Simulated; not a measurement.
# ZrO2 (Pca2_1): further runs, part 2 of 2

The steps go on from the part before.

### 3 Single point, PBE

File input.yaml:

```yaml
crystal:
  lattice:
    - [5.26, 0.0, 0.0]
    - [0.0, 5.068, 0.0]
    - [0.0, 0.0, 5.077]
  atoms:
    - { symbol: Zr, position: [0.53, 0.733, 0.25] }
    - { symbol: Zr, position: [0.47, 0.267, 0.75] }
    - { symbol: Zr, position: [0.03, 0.267, 0.25] }
    - { symbol: Zr, position: [0.97, 0.733, 0.75] }
    - { symbol: O, position: [0.729, 0.463, 0.5] }
    - { symbol: O, position: [0.271, 0.537, 0.0] }
    - { symbol: O, position: [0.229, 0.537, 0.5] }
    - { symbol: O, position: [0.771, 0.463, 0.0] }
    - { symbol: O, position: [0.861, 0.932, 0.394] }
    - { symbol: O, position: [0.139, 0.068, 0.894] }
    - { symbol: O, position: [0.361, 0.068, 0.394] }
    - { symbol: O, position: [0.639, 0.932, 0.894] }
hamiltonian:
  xc: pbe
  pseudopotentials: { kind: paw }
kpoints:
  mp_grid: { grid: [5, 5, 5] }
scf:
  occupations: { method: fermi_dirac, width: 0.05 }
basis:
  ecutwfc: "300 eV"
output:
  forces: true
  stress: true
  eigenvalues: true
```

Potentials or basis: built-in PAW.

Run with:

```console
$ dft run input.yaml --threads 4 --pin off --max-ram 11264MiB --backend cpu --events-out ev --progress --plain --runs-dir out
```

Log:

```text
Warning: basis.ecutwfc = 300 eV is below the records' recommended 420 eV, and the density's cutoff is lower with it unless basis.ecutrho_ratio is high enough to keep the records' density cutoff: compare with a run at a higher cutoff
Warning: RAYON_NUM_THREADS=4 ignored (pool sized by the plan → 4); use --threads N
Engine: dft, aarch64-unknown-linux-gnu
Pseudopotentials: kind: paw
Pseudopotential: Zr, paw, valence charge 12, recommended cutoff 420 eV (normal), Zr.paw
Pseudopotential: O, paw, valence charge 6, recommended cutoff 420 eV (normal), O.paw
Functional definition: PBE
  parameter kappa = 0.804
  parameter beta = 0.06672455060314922
  exchange = pbe_x(kappa = kappa, mu = beta*pi^2/3)
  correlation = pbe_c(beta = beta)
Crystal: 12 atoms, lattice volume = 135.341 Å³
Basis set: ecut = 300 eV, 1607 PW (Γ), exchange–correlation on 60×60×60 points (8 copies of the dense FFT grid, shifted against one another)
Bands: 60, of which v1, the nominal top of the filled ones, is band 48 counted from 1 (47 counted from 0)
Symmetry: 4 space group operations
Space group: Pca21 (ITA 29), of the structure as read, at distance tolerance 5.1e-5 Å
k-points: 27 of 125 (time reversal used)
Non-local potential: Zr, projectors of the file, l = 0: 3, l = 1: 2, l = 2: 2, l = 3: 2
Non-local potential: O, projectors of the file, l = 0: 2, l = 1: 2, l = 2: 1
PAW form: soft (Blöchl's): semilocal exchange-correlation on the pseudo side does not see the compensation charge
PAW one-centre angular grid: Zr, 590 points (default); XC on 64 Gauss nodes
[... 30 lines left out ...]
  E_vpaw       = -593.811949  (= ΣTr[D̂ρ^β])
  E_aug_tail   = 0.077936  (compensation charges beyond the density's cutoff)
  E_ewald      = -7243.274588
  E_smearing   = -0.000000  (= −TS)
  E_closure    = 0.000000  (closes the sum)
  Σ components = -21291.891408   (vs F -21291.891408, Δ=0.00e0)
--- Forces (eV/Å), atoms counted from 1 ---
  atom   1  Zr    -0.05245408     0.29331159     0.17752003
  atom   2  Zr     0.05245408    -0.29331159     0.17752003
  atom   3  Zr    -0.05245408    -0.29331159     0.17752003
  atom   4  Zr     0.05245408     0.29331159     0.17752003
  atom   5  O      0.00964927    -0.00589342    -0.11879027
  atom   6  O     -0.00964927     0.00589342    -0.11879027
  atom   7  O      0.00964927     0.00589342    -0.11879027
  atom   8  O     -0.00964927    -0.00589342    -0.11879027
  atom   9  O      0.19618524     0.18348538    -0.05872144
  atom  10  O     -0.19618524    -0.18348538    -0.05872144
  atom  11  O      0.19618524    -0.18348538    -0.05872144
  atom  12  O     -0.19618524     0.18348538    -0.05872144
  max |Σ_I F_I| component: 3.33e-5 eV/Å
--- Stress (GPa, compression-positive) ---
        6.720081       0.000000       0.000000
        0.000000       5.442089       0.000000
        0.000000       0.000000       6.969992
  P = ⅓ Tr σ = 6.3774 GPa (63.774 kbar)
--- Band table (eV; the first three rows and the last of 27) ---
  k-point 0: bands = ["-36.3392", "-36.2768", "-36.2755", "-36.2717", "-14.9582", "-14.9491", "-14.9350", "-14.5108", "-14.4362", "-14.4122", "-14.3967", "-14.3767", "-14.3544", "-14.2255", "-14.2098", "-14.1985", "-6.5621", "-5.4673", "-5.3357", "-5.3184", "-4.5368", "-4.5286", "-4.4900", "-4.2976", "6.0507", "6.1692", "6.2728", "6.6231", "6.8175", "6.8599", "8.2941", "8.3068", "8.4006", "8.5076", "8.8037", "8.9339", "9.2646", "9.2677", "9.4062", "9.7494", "9.9287", "10.0568", "10.1749", "10.3431", "10.5057", "11.0139", "11.1672", "11.3054", "15.6766", "15.7164", "15.9170", "16.2217", "16.2540", "16.4664", "16.7067", "16.9938", "17.1870", "17.5720"]
  k-point 1: bands = ["-36.3325", "-36.2782", "-36.2768", "-36.2758", "-14.9036", "-14.9031", "-14.9024", "-14.5650", "-14.4462", "-14.4265", "-14.4159", "-14.3782", "-14.3312", "-14.2614", "-14.2414", "-14.2249", "-6.3866", "-5.4443", "-5.3373", "-5.2866", "-4.6566", "-4.5336", "-4.4976", "-4.3726", "6.1726", "6.2306", "6.4591", "6.7208", "6.9130", "7.2551", "8.0140", "8.0895", "8.2895", "8.4739", "8.5812", "9.0208", "9.0656", "9.1994", "9.3035", "9.7722", "9.9163", "10.0324", "10.2115", "10.3967", "10.3990", "10.9631", "11.1083", "11.2024", "15.5187", "15.6772", "15.8716", "16.1146", "16.4112", "16.5711", "16.7050", "16.7439", "17.3936", "17.7704"]
  k-point 2: bands = ["-36.3157", "-36.2951", "-36.2763", "-36.2760", "-14.8123", "-14.7896", "-14.7691", "-14.6873", "-14.5572", "-14.4896", "-14.4043", "-14.3979", "-14.3132", "-14.2971", "-14.2803", "-14.2610", "-5.9398", "-5.4457", "-5.3929", "-5.3517", "-4.7477", "-4.5623", "-4.5263", "-4.5135", "6.3057", "6.5459", "6.9914", "7.0649", "7.3844", "7.5164", "7.5903", "7.6079", "7.7706", "8.4534", "8.5281", "8.7142", "9.0232", "9.2357", "9.3470", "9.3560", "9.3819", "9.8591", "10.3294", "10.4347", "10.7943", "10.9538", "11.0371", "11.0626", "15.3158", "15.4754", "15.7461", "15.9087", "16.6745", "16.6908", "16.7121", "16.8011", "17.6965", "17.7818"]
  k-point 26: bands = ["-36.2978", "-36.2918", "-36.2876", "-36.2854", "-14.9243", "-14.9061", "-14.8844", "-14.8522", "-14.3836", "-14.3578", "-14.3288", "-14.3116", "-14.2901", "-14.2763", "-14.2614", "-14.2505", "-5.7613", "-5.6523", "-5.5847", "-5.5594", "-4.5592", "-4.5011", "-4.4822", "-4.4048", "6.9147", "7.0998", "7.1535", "7.2000", "7.3091", "7.3736", "7.4854", "7.5977", "8.3037", "8.5317", "8.6889", "8.7520", "9.0067", "9.1212", "9.2833", "9.5176", "9.6800", "9.7853", "9.8088", "10.0103", "10.2860", "10.4991", "10.5447", "10.7127", "15.2023", "15.4491", "15.4719", "15.7047", "16.2203", "16.3597", "16.4742", "16.6608", "17.1220", "17.3934"]
```

Run time: 4 s. Hardware: 4 threads of Arm Neoverse V1, shared host; peak memory 0.42 GiB.

What came out:

- Free energy: -21291.8914 eV
- Pressure: 6.4 GPa
- Largest force: 0.347 eV/Å
- Band gap on the k mesh: 3.87 eV, indirect (least direct gap 4.06 eV)

Forces on the atoms (eV/Å):
```
Zr  -0.052  0.293  0.178
Zr   0.052 -0.293  0.178
Zr  -0.052 -0.293  0.178
Zr   0.052  0.293  0.178
O    0.010 -0.006 -0.119
O   -0.010  0.006 -0.119
O    0.010  0.006 -0.119
O   -0.010 -0.006 -0.119
O    0.196  0.183 -0.059
O   -0.196 -0.183 -0.059
O    0.196 -0.183 -0.059
O   -0.196  0.183 -0.059
```

Stress tensor (GPa, compression positive):
```
6.72 0.00 0.00
0.00 5.44 0.00
0.00 0.00 6.97
```

Levels at points of the mesh, in eV from the valence-band top:
```tsv
k point	band 46	band 47	band 48	band 49	band 50	band 51
(0.00, 0.00, 0.00)	-0.29	-0.14	0.00	4.37	4.41	4.61
```

Caveat: odd divisions of the mesh miss points on the zone boundary, where band edges often lie, so the gap on the mesh can be too wide; the pressure holds a Pulay correction of +27.3 GPa for the finite cutoff; the cutoff lies under the one recommended for these potentials. PBE gaps usually lie below the measured ones, often by a third to a half.

### 4 Relaxation of cell and atoms, revPBE+D3(BJ)

Changes to input.yaml since step 3:

```diff
@@ -19,4 +19,5 @@
 hamiltonian:
-  xc: pbe
+  xc: revpbe
   pseudopotentials: { kind: paw }
+  dispersion: d3bj
 kpoints:
@@ -25,4 +26,2 @@
   occupations: { method: fermi_dirac, width: 0.05 }
-basis:
-  ecutwfc: "300 eV"
 output:
@@ -31 +30,5 @@
   eigenvalues: true
+relax:
+  f_tol: 0.01
+  max_steps: 40
+  cell: { stress_tol: 0.05 }
```

Run with:

```console
$ dft run input.yaml --threads 4 --pin off --max-ram 11264MiB --backend cpu --events-out ev --progress --plain --runs-dir out
```

Wall time 63 s (4 threads of Arm Neoverse V1, shared host); peak memory 0.56 GiB.

The run converged. Its results:

```yaml
Free_energy: -21330.7532 eV
Relaxed_volume: 11.35 Å³/atom
Relaxed_cell: a = 5.284 Å, b = 5.064 Å, c = 5.089 Å, α = 90.00°, β = 90.00°, γ = 90.00°
Space_group_after_relaxing_to_0.05_Å: Pca2_1 (No. 29)
Energy_gained_by_relaxing: 2.6 meV/atom
Ionic_steps: 9
Pressure_after_relaxing: 0.0 GPa
Band_gap_on_the_k_mesh: 3.95 eV, indirect (least direct gap 4.08 eV)
```

Step by step:
```
step  energy change (eV)  largest force (eV/Å)  volume (Å³)
   1              0.0000                0.2555       135.34
   2             -0.0172                0.1209       136.72
   3             -0.0216                0.0800       136.62
   4             -0.0246                0.1307       136.41
   5             -0.0276                0.0331       136.09
   6             -0.0275                0.0035       136.16
   7             -0.0309                0.0034       136.16
   8             -0.0308                0.0007       136.19
   9             -0.0309                0.0006       136.19
```

Final structure:
```
Zr O
1.0
     5.28422    0.00000    0.00000
     0.00000    5.06440    0.00000
     0.00000    0.00000    5.08894
Zr O
4 8
Cartesian
  2.8084 3.7112 1.2913
  2.4758 1.3532 3.8358
  0.1663 1.3532 1.2913
  5.1179 3.7112 3.8358
  3.8690 2.3319 2.5538
  1.4152 2.7325 0.0093
  1.2269 2.7325 2.5538
  4.0573 2.3319 0.0093
  4.5940 4.7018 1.9767
  0.6902 0.3626 4.5211
  1.9519 0.3626 1.9767
  3.3323 4.7018 4.5211
```

Levels at points of the mesh, in eV from the valence-band top:
```
           k point  band 45  band 46  band 47  band 48  band 49  band 50  band 51  band 52
(0.00, 0.00, 0.00)    -0.73    -0.23    -0.11     0.00     4.46     4.48     4.65     4.97
```

Caveat: odd divisions of the mesh miss points on the zone boundary, where band edges often lie, so the gap on the mesh can be too wide; the plane-wave basis is chosen anew once the cell has moved, so the energies of steps on either side of that aren't comparable; the pressure holds a Pulay correction of +0.6 GPa for the finite cutoff; the PAW data sets come from PBE, with cores solved anew for the run's functional, which leaves a small shift of forces and pressure.

### 5 Summary

| task | level | cell | cutoff (eV) | gap on the mesh (eV) | pressure (GPa) | relaxed volume (Å³/atom) |
| --- | --- | --- | --- | --- | --- | --- |
| relaxation of cell and atoms | PBE+D3(BJ) | relaxed | 420 | 3.90 | 0.0 | 11.38 |
| single point | PBE | as given | 300 | 3.87 | 6.4 | - |
| relaxation of cell and atoms | revPBE+D3(BJ) | relaxed | 420 | 3.95 | 0.0 | 11.35 |

Alike in all rows: potentials or basis built-in PAW; no spin polarisation; k mesh 5 × 5 × 5; smearing fermi-dirac 0.05 eV.

Caveats: odd divisions of the mesh miss points on the zone boundary, where band edges often lie, so the gap on the mesh can be too wide; the plane-wave basis is chosen anew once the cell has moved, so the energies of steps on either side of that aren't comparable (some runs); the pressure holds a Pulay correction of +27.3 GPa for the finite cutoff (some runs); the cutoff lies under the one recommended for these potentials (some runs); the PAW data sets come from PBE, with cores solved anew for the run's functional, which leaves a small shift of forces and pressure (some runs).

Total energies depend on the potentials used, so only differences within one code and one set of settings carry meaning.
